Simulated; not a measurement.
BaSi: what symmetry allows forces and stress to be

```xyz
4
Lattice="2.3919 -6.1453 -0.1485 2.3919 6.1453 -0.1485 -0.2411 0.0000 3.8560" Properties=species:S:1:pos:R:3 pbc="T T T"
Ba    2.3316    4.6674    0.8155
Ba    2.2110   -4.5045    2.7435
Si    2.3316    0.5980    0.8155
Si    2.2110   -0.7608    2.7435
```

Method: DFT PBE, scalar-relativistic, plane waves, PAW.

Plane waves to 420 eV, a k mesh through Γ of 8×8×10 on the computed 4-atom cell and Gaussian smearing (0.10 eV); no spin polarisation.

This distorted cell has space group C2, with 2 operations.

Task: Without a calculation: in which directions can each atom feel a force?

Result: A force must be left unchanged by every operation that keeps its atom in place, so it lies in the space that those operations leave fixed. Atoms that the group maps onto each other feel forces of one size.
| atom | site symmetry | operations at the site | equivalent to atom | allowed force (Cartesian) |
| --- | --- | --- | --- | --- |
| Ba1 | 2 | 2 | 1 | along (0.00, 1.00, 0.00) |
| Ba2 | 2 | 2 | 2 | along (0.00, 1.00, 0.00) |
| Si3 | 2 | 2 | 3 | along (0.00, 1.00, 0.00) |
| Si4 | 2 | 2 | 4 | along (0.00, 1.00, 0.00) |

That leaves 4 independent force components of 12, tied by 1 condition that the forces sum to zero, so 3 remain. A relaxation in this cell that keeps the symmetry moves the atoms in these directions alone.

Task: And the stress tensor?

Result: It must be invariant under the point group, which leaves 4 independent components: yz, xy vanish.

Task: Do the computed values obey this?

Result: Yes. Forces (eV/Å):
```
Ba1  0.000 -1.658  0.000
Ba2  0.000  1.004  0.000
Si3  0.000  0.610  0.000
Si4  0.000  0.045  0.000
```

Stress (GPa, compression positive, xx yy zz yz xz xy): 10.78 5.81 10.97 0.00 8.38 0.00. The program imposes the same operations on density, forces and stress, so this confirms the analysis and is no independent test of the calculation.

Cost: the PBE single point behind this (4 atoms in its input) took 32 s of wall time on one thread (processor not recorded). The command was `dft run input.yaml --threads 1 --pin off --max-ram 1331MiB --backend cpu --events-out ev --progress --plain --runs-dir out`. The program was a development build.
